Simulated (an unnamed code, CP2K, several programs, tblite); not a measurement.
Energy against volume for an 8-atom cell of CdSnF6 started from a crystallographic database, at fixed shape and fractional coordinates, computed by several methods (PBE and r2SCAN, where shown, with plane waves in the unnamed code); the cell shown is that of r2SCAN+rVV10. With free coordinates or axes held, a curve is too stiff, and on another method's shape its minimum isn't the method's own volume. Space group R-3 (No. 148), trigonal; conventional cell a = 5.128 Å, c = 14.923 Å, 14.16 Å³ an atom. Cd is surrounded by 6 F at 2.22 Å; Sn is surrounded by 6 F at 1.97 Å; F is surrounded by 1 Sn at 1.97 Å and 1 Cd at 2.22 Å. (Simulation; spin polarisation is off.) Energies count from each curve's lowest point; fits are third-order Birch-Murnaghan.

```cif
data_structure
_symmetry_space_group_name_H-M 'R-3:H'
_symmetry_Int_Tables_number 148
_cell_length_a 5.1282
_cell_length_b 5.1282
_cell_length_c 14.9233
_cell_angle_alpha 90.000
_cell_angle_beta 90.000
_cell_angle_gamma 120.000
_cell_volume 339.88
loop_
_atom_site_label
_atom_site_type_symbol
_atom_site_symmetry_multiplicity
_atom_site_Wyckoff_symbol
_atom_site_fract_x
_atom_site_fract_y
_atom_site_fract_z
_atom_site_occupancy
Cd1 Cd 3 b 0.33333 0.66667 0.16667 1
Sn1 Sn 3 a 0.00000 0.00000 0.00000 1
F1 F 18 f 0.66887 0.64598 0.25586 1
```

Problem. GFN2-xTB (tblite), on the shape of the cell shown, as a cluster of 96 atoms at the zone centre, gives
```tsv
V (Å³/atom)	E (meV/atom)
12.462	10.83
13.312	0.00
14.162	0.51
15.012	9.36
15.861	24.38
```
What equilibrium volume and bulk modulus follow?

Solution. V₀ = 13.68 Å³ an atom and B₀ = 30 GPa.

Problem. PBE/DZVP (CP2K), on the shape of the cell shown, gives
```csv
V (Å³/atom),E (meV/atom)
12.462,208.16
13.312,89.57
14.162,24.87
15.012,0.00
15.861,4.31
```
What equilibrium volume and bulk modulus follow?

Solution. V₀ = 15.28 Å³ an atom and B₀ = 90 GPa.

light PBE (260 eV, its own mesh), on the shape of the cell shown:
```
V (Å³/atom)  E (meV/atom)
     13.029        153.52
     13.595        169.82
     14.162         40.64
     14.728          0.00
     15.295        125.32
     15.861        115.63
```
The points scatter about a smooth fit, as a low cutoff and a light mesh can make them, so no fit is quoted.

PBE/SZV (CP2K), on the shape of the cell shown:
```csv
V (Å³/atom),E (meV/atom)
12.462,330.37
13.312,173.17
14.162,75.27
15.012,21.38
15.861,0.00
```
The lowest point is an end point, so the minimum isn't bracketed.

Problem. GFN1-xTB (tblite), on the shape of the cell shown, as a cluster of 96 atoms at the zone centre, gives
```csv
V (Å³/atom),E (meV/atom)
12.462,28.14
13.312,6.37
14.162,0.00
15.012,5.15
15.861,19.18
```
This method gives a far smaller gap than DFT, or none.
What equilibrium volume and bulk modulus follow?

Solution. V₀ = 14.17 Å³ an atom and B₀ = 36 GPa.

The runs are scalar-relativistic, without spin-orbit coupling.

Wall times, where recorded: PBE single point in the unnamed code (6 runs, 8 atoms), 0.56 to 0.97 s each on 2 threads. They ran on Arm Neoverse V2. Each time covers all that its run computed. The hosts were shared, so the times are rough. The unnamed code was a development build.
